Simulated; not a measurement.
# Does relaxation matter for the field gradients of AlCuBr4?

Start: a COD entry, atoms as given.

```cif
data_AlCuBr4
_symmetry_space_group_name_H-M 'P-42c'
_symmetry_Int_Tables_number 112
_cell_length_a 5.7321
_cell_length_b 5.7321
_cell_length_c 10.6046
_cell_angle_alpha 90.000
_cell_angle_beta 90.000
_cell_angle_gamma 90.000
loop_
_atom_site_label
_atom_site_type_symbol
_atom_site_symmetry_multiplicity
_atom_site_Wyckoff_symbol
_atom_site_fract_x
_atom_site_fract_y
_atom_site_fract_z
Al Al 2 b 0.5000 0.0000 0.2500
Cu Cu 2 f 0.5000 0.5000 0.5000
Br Br 8 n 0.7409 0.2288 0.3726
```

One atom of each set is listed.

The numbers come from a DFT calculation (PBE, plane waves and PAW, scalar-relativistic, 420 eV cutoff, Γ-centred 5×5×3 k-points, Fermi–Dirac smearing 0.02 eV).

The largest force at the start is 0.36 eV/Å. Relaxing the ions at fixed cell moves them by 0.030 Å at most (atom 10, Br) and 0.025 Å rms.

```csv
site,moved (Å),first shell before,first shell after,V_zz before (10²¹ V/m²),η before
Al,0.000,4 Br at 2.31 Å,4 Br at 2.33 Å,0.14,0.87
Cu,0.000,4 Br at 2.48 Å,4 Br at 2.46 Å,-0.42,0.00
Br,0.030,"1 Al at 2.31 Å, 1 Cu at 2.48 Å, angle 109°","1 Al at 2.33 Å, 1 Cu at 2.46 Å, angle 109°",26.0,0.86
```

Q: How do the gradients change?

A: 

| site | V_zz after | η after | change of V_zz |
| --- | --- | --- | --- |
| Al | 0.15 | 0.14 | +0.01 |
| Cu | -0.44 | 0.00 | -0.02 |
| Br | 27.3 | 0.84 | +1.25 |

The largest change of V_zz is on Br, from 26.0 to 27.3. In per cent, |V_zz| changes by +5 on Br (all sites that start above 0.5). Where |V_zz| stays above 0.1, η moves most on Al, from 0.87 to 0.14.

Cost: of two timed runs behind this (inputs of 12 atoms), the shorter needed 62 s of wall time and the longer 1.9 min, on one thread of Arm Neoverse N1. Launch command: `dft run input.yaml --threads 1 --pin off --max-ram 2560MiB --backend cpu --events-out ev --progress --plain --runs-dir out`. The hosts were shared, and the program was a development build.
